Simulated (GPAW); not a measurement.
# GaP (F-43m) in GPAW: notebook, part 2 of 2

GPAW 26.7.0. The steps go on from the part before.

**4. Band structure, PBE**

run.py reads:

```python
from ase.dft.bandgap import bandgap
from ase.io import write
from ase.spacegroup import crystal
from gpaw import GPAW

# Ga 4a
# P 4c
atoms = crystal(['Ga', 'P'],
                basis=[[0.0, 0.0, 0.0],
                       [0.25, 0.25, 0.25]],
                spacegroup=216, setting=1,  # F-43m
                cellpar=[5.4505, 5.4505, 5.4505, 90.0, 90.0, 90.0],
                primitive_cell=True)

calc = GPAW(mode='lcao',
            h=0.16,
            basis='dz(dzp)',
            xc='PBE',
            kpts={'size': (8, 8, 8), 'gamma': True},
            occupations={'name': 'fermi-dirac', 'width': 0.05},
            convergence={'density': 1e-05, 'energy': 1e-05},
            maxiter=150,
            txt='gpaw.txt')
atoms.calc = calc
energy = atoms.get_potential_energy()
forces = atoms.get_forces()
calc.write('gs.gpw')
write('result.traj', atoms)
print(f'Energy: {energy:.6f} eV')
print('Forces (eV/A):')
print(forces.round(4))
print('Fermi level:', round(calc.get_fermi_level(), 4), 'eV')
print(f'Gap: {bandgap(calc)[0]:.4f} eV, direct: {bandgap(calc, direct=True)[0]:.4f} eV')

path = atoms.cell.bandpath('GXWKGLUWLK,UX', npoints=60, eps=1e-4)
bs_calc = calc.fixed_density(kpts=path, symmetry='off', txt='bands.txt')
bs = bs_calc.band_structure()
bs.write('bs.json')
print(f'Gap on the path: {bandgap(bs_calc)[0]:.4f} eV')
```

Potentials or basis: GPAW PAW data sets (gpaw-data 1.2.1), lcao:dz(dzp).

Run with:

```console
$ OMP_NUM_THREADS=1 python run.py
```

The run converged, but some of its settings lie outside the range that counts as converged, so its numbers aren't taken as properties of the crystal.

Results:

```
Free energy             : -8.4990 eV
Band gap on the k mesh  : 1.83 eV, direct
Band gap along the path : 1.83 eV, direct
```

Caveat: the real-space grid adds noise to forces; the basis of atomic orbitals isn't converged, which shifts pressures, moduli and gaps.

**5. Band structure, PBE**

run.py: that of step 4 with these lines changed.

```diff
@@ -1,18 +1,15 @@
+import spglib
+from ase import Atoms
 from ase.dft.bandgap import bandgap
-from ase.io import write
-from ase.spacegroup import crystal
+from ase.io import read, write
 from gpaw import GPAW
 
-# Ga 4a
-# P 4c
-atoms = crystal(['Ga', 'P'],
-                basis=[[0.0, 0.0, 0.0],
-                       [0.25, 0.25, 0.25]],
-                spacegroup=216, setting=1,  # F-43m
-                cellpar=[5.4505, 5.4505, 5.4505, 90.0, 90.0, 90.0],
-                primitive_cell=True)
+atoms = read('GaP.cif')
+cell, positions, numbers = spglib.find_primitive(
+    (atoms.cell[:], atoms.get_scaled_positions(), atoms.numbers), symprec=1e-4)
+atoms = Atoms(numbers, cell=cell, scaled_positions=positions, pbc=True)
 
 calc = GPAW(mode='lcao',
-            h=0.16,
-            basis='dz(dzp)',
+            h=0.2,
+            basis='szp(dzp)',
             xc='PBE',
```

GaP.cif reads:

```cif
data_GaP
_cell_length_a 5.45050000
_cell_length_b 5.45050000
_cell_length_c 5.45050000
_cell_angle_alpha 90.00000000
_cell_angle_beta 90.00000000
_cell_angle_gamma 90.00000000
_space_group_name_H-M_alt 'F-43m'
_space_group_name_Hall 'F -4 2 3'
_space_group_IT_number 216
loop_
_space_group_symop_operation_xyz
'x,y,z'
'y,-x,-z'
'-x,-y,z'
'-y,x,-z'
'x,-y,-z'
'y,x,z'
'-x,y,-z'
'-y,-x,z'
'z,x,y'
'-z,y,-x'
'z,-x,-y'
'-z,-y,x'
'-z,x,-y'
'z,y,x'
'-z,-x,y'
'z,-y,-x'
'y,z,x'
'-x,-z,y'
'-y,z,-x'
'x,-z,-y'
'-y,-z,x'
'x,z,y'
'y,-z,-x'
'-x,z,-y'
'x,y+1/2,z+1/2'
'y,-x+1/2,-z+1/2'
'-x,-y+1/2,z+1/2'
'-y,x+1/2,-z+1/2'
'x,-y+1/2,-z+1/2'
'y,x+1/2,z+1/2'
'-x,y+1/2,-z+1/2'
'-y,-x+1/2,z+1/2'
'z,x+1/2,y+1/2'
'-z,y+1/2,-x+1/2'
'z,-x+1/2,-y+1/2'
'-z,-y+1/2,x+1/2'
'-z,x+1/2,-y+1/2'
'z,y+1/2,x+1/2'
'-z,-x+1/2,y+1/2'
'z,-y+1/2,-x+1/2'
'y,z+1/2,x+1/2'
'-x,-z+1/2,y+1/2'
'-y,z+1/2,-x+1/2'
'x,-z+1/2,-y+1/2'
'-y,-z+1/2,x+1/2'
'x,z+1/2,y+1/2'
'y,-z+1/2,-x+1/2'
'-x,z+1/2,-y+1/2'
'x+1/2,y,z+1/2'
'y+1/2,-x,-z+1/2'
'-x+1/2,-y,z+1/2'
'-y+1/2,x,-z+1/2'
'x+1/2,-y,-z+1/2'
'y+1/2,x,z+1/2'
'-x+1/2,y,-z+1/2'
'-y+1/2,-x,z+1/2'
'z+1/2,x,y+1/2'
'-z+1/2,y,-x+1/2'
'z+1/2,-x,-y+1/2'
'-z+1/2,-y,x+1/2'
'-z+1/2,x,-y+1/2'
'z+1/2,y,x+1/2'
'-z+1/2,-x,y+1/2'
'z+1/2,-y,-x+1/2'
'y+1/2,z,x+1/2'
'-x+1/2,-z,y+1/2'
'-y+1/2,z,-x+1/2'
'x+1/2,-z,-y+1/2'
'-y+1/2,-z,x+1/2'
'x+1/2,z,y+1/2'
'y+1/2,-z,-x+1/2'
'-x+1/2,z,-y+1/2'
'x+1/2,y+1/2,z'
'y+1/2,-x+1/2,-z'
'-x+1/2,-y+1/2,z'
'-y+1/2,x+1/2,-z'
'x+1/2,-y+1/2,-z'
'y+1/2,x+1/2,z'
'-x+1/2,y+1/2,-z'
'-y+1/2,-x+1/2,z'
'z+1/2,x+1/2,y'
'-z+1/2,y+1/2,-x'
'z+1/2,-x+1/2,-y'
'-z+1/2,-y+1/2,x'
'-z+1/2,x+1/2,-y'
'z+1/2,y+1/2,x'
'-z+1/2,-x+1/2,y'
'z+1/2,-y+1/2,-x'
'y+1/2,z+1/2,x'
'-x+1/2,-z+1/2,y'
'-y+1/2,z+1/2,-x'
'x+1/2,-z+1/2,-y'
'-y+1/2,-z+1/2,x'
'x+1/2,z+1/2,y'
'y+1/2,-z+1/2,-x'
'-x+1/2,z+1/2,-y'
loop_
_atom_site_label
_atom_site_type_symbol
_atom_site_symmetry_multiplicity
_atom_site_Wyckoff_symbol
_atom_site_fract_x
_atom_site_fract_y
_atom_site_fract_z
_atom_site_occupancy
Ga1 Ga 4 a 0.0000000000 0.0000000000 0.0000000000 1
P1 P 4 c 0.2500000000 0.2500000000 0.2500000000 1
```

Potentials or basis: GPAW PAW data sets (gpaw-data 1.2.1), lcao:szp(dzp).

Run with:

```console
$ OMP_NUM_THREADS=1 python run.py
```

The run converged, but some of its settings lie outside the range that counts as converged, so its numbers aren't taken as properties of the crystal.

Results:

- Free energy: -8.4530 eV
- Band gap on the k mesh: 1.83 eV, indirect (least direct gap 1.91 eV)
- Band gap along the path: 1.83 eV, indirect (least direct gap 1.91 eV)

Caveat: the real-space grid adds noise to forces; the basis of atomic orbitals isn't converged, which shifts pressures, moduli and gaps.

**6. Equation of state, PBE**

run.py reads:

```python
from ase.eos import EquationOfState
from ase.io import Trajectory, read
from ase.units import GPa
from gpaw import GPAW

atoms = read('POSCAR')

traj = Trajectory('eos.traj', 'w')
volumes, energies = [], []
for x in [0.94, 0.96, 0.98, 1.0, 1.02, 1.04, 1.06]:
    a = atoms.copy()
    a.set_cell(atoms.cell * x**(1 / 3), scale_atoms=True)
    calc = GPAW(mode='lcao',
                h=0.18,
                basis='dz(dzp)',
                xc='PBE',
                kpts={'size': (8, 8, 8), 'gamma': True},
                occupations={'name': 'fermi-dirac', 'width': 0.05},
                convergence={'density': 1e-05, 'energy': 1e-05},
                maxiter=150,
                txt=f'eos-{x:.2f}.txt')
    a.calc = calc
    energies.append(a.get_potential_energy(force_consistent=True))
    volumes.append(a.get_volume())
    calc.write(f'eos-{x:.2f}.gpw')
    traj.write(a)
    print(f'{x:.2f} {volumes[-1]:10.4f} A^3 {energies[-1]:14.6f} eV', flush=True)

v0, e0, B = EquationOfState(volumes, energies, eos='birchmurnaghan').fit()
print(f'V0 = {v0:.4f} A^3, E0 = {e0:.6f} eV, B0 = {B / GPa:.2f} GPa')
```

POSCAR reads:

```
GaP
1.0
    0.0000000000      2.7252500000      2.7252500000
    2.7252500000      0.0000000000      2.7252500000
    2.7252500000      2.7252500000      0.0000000000
Ga P
1 1
Direct
    0.0000000000      0.0000000000      0.0000000000
    0.7500000000      0.7500000000      0.7500000000
```

Potentials or basis: GPAW PAW data sets (gpaw-data 1.2.1), lcao:dz(dzp).

Run with:

```console
$ OMP_NUM_THREADS=1 python run.py
```

These settings aren't checked as converged: the numbers below hold their error.

Results:

| Item | Value |
| --- | --- |
| Equilibrium volume | 21.78 Å³/atom (rough: see the caveat) |
| Bulk modulus | 75 GPa (rough) |

Caveat: the data sets keep Ga 3d, Li 1s and Be 1s frozen, and some such compounds lay over 1.5 % in volume off other programs; the real-space grid adds noise to forces; the minimum lies near or beyond the end of the volumes run; the basis of atomic orbitals isn't converged, which shifts pressures, moduli and gaps.

**7. Comparison with measurements**

Step 2. Measured bulk modulus of GaP: 87.5 GPa (“Phosphorous dimerization in GaP at high pressure”, 2017, arxiv:1709.06667). This calculation gives 93 GPa (+6.1 %). The fit is for a static lattice scaled at fixed shape and fixed fractional positions.

Step 3. Against the measured bulk modulus of GaP, 87.5 GPa (“Phosphorous dimerization in GaP at high pressure”, 2017, arxiv:1709.06667), the calculated 79 GPa is off by -9.5 %. The fit is for a static lattice scaled at fixed shape and fixed fractional positions.
